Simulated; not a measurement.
## Settings and field gradients in LuPO4

Cell: an entry of the Crystallography Open Database (COD) (the cell was measured well above room temperature), atoms as given.

Space group I4_1/amd:1 (No. 141); a = 6.7951, c = 5.9618 Å.

| site | Wyckoff | site symmetry | x | y | z |
| --- | --- | --- | --- | --- | --- |
| Lu | 4a | -4m2 | 0.0000 | 0.5000 | 0.2500 |
| P | 4b | -4m2 | 0.0000 | 0.0000 | 0.5000 |
| O | 16h | .m. | 0.0000 | 0.1768 | 0.3407 |

One atom of each set is listed; the run and its k-mesh use a cell of 12 atoms with edges of 5.65, 5.65, 5.65 Å.

Reference run. Method: Kohn–Sham DFT, PBE, plane waves and PAW, scalar-relativistic, 420 eV cutoff, Γ-centred 5×5×5 k-points, Fermi–Dirac smearing 0.02 eV.

It gives V_zz (10²¹ V/m²) O 8.74 (η 0.26), Lu -2.86 (η 0.00), P -0.48 (η 0.00). Each of these runs changes the input as listed (caps on SCF iterations aside):

A. total_charge: not typed → 10
B. scf.occupations.width: 0.02 → not typed; scf.occupations.method: fermi_dirac → tetrahedron_uncorrected

(1) How does each run end, and how far do the gradients move?

Answers

(1) 

```csv
run,O V_zz (η),Lu V_zz (η),P V_zz (η),"largest change of a gradient tensor, all atoms",note
A,-10.48 (0.71),4.13 (0.00),-0.92 (0.00),19.21,converged; cell charge +10 on a uniform background; no gap left
B,8.74 (0.26),-2.86 (0.00),-0.48 (0.00),0.00,converged
```

Run A moves them most, on O (V_zz from 8.74 to -10.48); against its own size the tensor moves most on Lu among sites above 0.3 (by 6.99, V_zz from -2.86 to 4.13). Run A holds a charge that the system can't hold, so its numbers aren't properties of the crystal.

On the reference run: At this cell the PBE pressure is 7 GPa, so with PBE the cell would grow if it were relaxed. The largest force is 1.0 eV/Å, so the atoms aren't at the calculated equilibrium and relaxing them would move these values. Without spin–orbit coupling the gradients at and beside Lu can be off by some per cent, at some sites by more.

Time and hardware: 3 timed runs behind this (inputs of 12 atoms) needed 19 to 34 s of wall time each, on one thread of Arm Neoverse V1. Launch command: `dft run input.yaml --threads 1 --pin off --max-ram 2560MiB --backend cpu --events-out ev --progress --plain --runs-dir out`. The hosts were shared, so the times are rough. The program was a development build.
